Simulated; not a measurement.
Crystal: AlGaN2.

```
Ga Al N
1.0
     3.14088    0.00000    0.00000
     0.00000    3.14088    0.00000
     0.00000    0.00000    4.42384
Ga Al N
1 1 2
Direct
  0.00000 0.00000 0.00000
  0.50000 0.50000 0.50000
  0.00000 0.50000 0.26174
  0.50000 0.00000 0.73826
```

The cell comes from a database or a generator and needn't be the stable form of this composition.

| Property | Result |
| --- | --- |
| Program | unnamed code |
| Task | single point |
| Functional | PBE |
| Potentials or basis | built-in PAW |
| Cutoff | 420 eV (not typed: the program's choice for these potentials) |
| k mesh | 9 × 9 × 6 |
| Occupations | fermi-dirac, width 0.05 eV |
| Spin | no spin polarisation |

On this cell: pressure 5.1 GPa; largest force under 0.003 eV/Å; band gap on the k mesh 2.84 eV, direct.

The same run follows on a disturbed copy (atoms moved at random, drawn with an rms of 0.05 Å):

```
Ga Al N
1.0
     3.14088    0.00000    0.00000
     0.00000    3.14088    0.00000
     0.00000    0.00000    4.42384
Ga Al N
1 1 2
Direct
  0.01230 0.00316 0.99179
  0.50804 0.49681 0.49724
  0.00376 0.50740 0.27381
  0.49642 0.99340 0.73475
```

Task: What changes?

Result: The energy moves by +20.4 meV/atom; pressure 5.6 GPa; largest force 1.431 eV/Å; band gap on the k mesh 2.66 eV, direct.

Forces in eV/Å, atoms in the order of the input:
```
Ga  -0.643  0.017  0.935
Al  -0.297 -0.054  0.240
N    0.229 -0.255 -1.389
N    0.711  0.292  0.214
```

Stress tensor (GPa, compression positive):
```
 9.04 -0.03 -2.25
-0.03  3.03  0.26
-2.25  0.26  4.87
```

Caveats: odd divisions of the mesh miss points on the zone boundary, where band edges often lie, so the gap on the mesh can be too wide.

Of two timed runs behind this (PBE single point; inputs of 4 atoms), the shorter took 2.3 s of wall time and the longer 11 s, on 2 threads of Arm Neoverse V1. Launch command: `dft run input.yaml --threads 2 --pin off --max-ram 5120MiB --backend cpu --events-out ev --progress --plain --runs-dir out`. The hosts were shared, so the times are rough. The program was a development build.
